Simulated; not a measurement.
## Where the states of LiCuS₂ lie

Space group C2/m (No. 12). a = 7.732 Å, b = 3.421 Å, c = 6.059 Å, α = 90.00°, β = 117.54°, γ = 90.00°
| atom | site | symmetry | x | y | z |
| --- | --- | --- | --- | --- | --- |
| Li | 2d | 2/m | 0.0000 | 0.5000 | 0.5000 |
| Cu | 2b | 2/m | 0.0000 | 0.5000 | 0.0000 |
| S | 4i | m | 0.8732 | 0.0000 | 0.7343 |

The runs use the primitive cell with vectors (3.866, -1.711, 0.000), (3.866, 1.711, 0.000), (-2.801, 0.000, 5.373) Å, to which the k mesh refers.

Symmetry: C2/m, No. 12, monoclinic system. Conventional cell: a = 7.732 Å, b = 3.421 Å, c = 6.059 Å, α = 90.00°, β = 117.54°, γ = 90.00°. Around Li (site symmetry 2/m) lie 6 S at 2.56 to 2.68 Å. Cu (site symmetry 2/m) is surrounded by 4 S at 2.24 Å. S (site symmetry m) is surrounded by 2 Cu at 2.24 Å and 1 Li at 2.56 Å.

The cell is the one relaxed in the Materials Project (mp-753722), not relaxed further here; entries there can be hypothetical.

Theory: DFT, PBEsol, all-electron LAPW, scalar-relativistic.

The runs use a Γ-centred 13×13×8 k mesh, Fermi–Dirac smearing of 0.03 eV, basis error target 1 meV/atom, no spin polarisation.

Q: Where is the centre of the filled Cu 3d states between -14 eV and the top of the filled states?

A: -3.10 eV from the Fermi level.

Q: Tabulate the density of states.

A: States per eV and cell, averaged over 0.4 eV, from -12.6 to 5.2 eV, with energies (bin centres) from the Fermi level; empty bins are left out. The partial columns, the largest 4 alone, are projections on Löwdin-orthogonalised atomic shells (those that the program's projection atoms carry: the occupied ones and, for some elements, an empty d or f shell; other empty shells have no column), summed over atoms of an element. Weights on diffuse s and p shells depend on that basis and aren't pure angular character.
```tsv
E (eV)	total	S 3p	Cu 3d	S 3s	Cu 4s
-12.5	2.13	0.08	0.01	1.88	0.07
-12.1	1.07	0.04	0.03	0.93	0.02
-11.7	2.72	0.05	0.15	2.45	0.02
-11.3	0.90	0.01	0.04	0.85	0.00
-6.1	0.11	0.07	0.02	0.00	0.00
-5.7	1.76	1.19	0.29	0.03	0.22
-5.3	1.81	1.20	0.43	0.05	0.10
-4.9	2.15	1.20	0.81	0.04	0.05
-4.5	3.92	1.82	1.86	0.10	0.09
-4.1	1.76	0.91	0.66	0.06	0.04
-3.7	4.90	2.04	2.58	0.10	0.06
-3.3	4.56	1.63	2.74	0.07	0.04
-2.9	5.81	1.03	4.64	0.05	0.03
-2.5	5.24	1.19	3.78	0.05	0.14
-2.1	5.67	2.13	3.15	0.06	0.21
-1.7	3.49	2.34	0.93	0.03	0.04
-1.3	3.04	2.20	0.67	0.02	0.02
-0.9	3.97	3.09	0.73	0.02	0.01
-0.5	1.18	0.97	0.16	0.01	0.01
-0.1	0.74	0.55	0.13	0.03	0.00
0.3	0.74	0.53	0.15	0.03	0.01
0.7	1.13	0.79	0.24	0.04	0.02
1.1	1.47	1.10	0.27	0.04	0.02
1.5	1.07	0.85	0.18	0.02	0.00
1.9	0.46	0.38	0.06	0.00	0.00
3.5	0.41	0.01	0.00	0.00	0.01
3.9	0.94	0.04	0.01	0.04	0.05
4.3	1.65	0.11	0.02	0.09	0.19
4.7	1.96	0.20	0.02	0.08	0.38
5.1	1.57	0.22	0.01	0.04	0.44
```

Time and hardware: the run behind this (4 atoms in its input) took 4.4 min of wall time on one thread of Arm Neoverse V2, with a peak memory of 2.5 GiB. The command was `dft run input.yaml --threads 1 --pin off --max-ram 4096MiB --backend cpu --events-out ev --progress --plain --runs-dir out`. The host was shared with other jobs. The program was a development build.
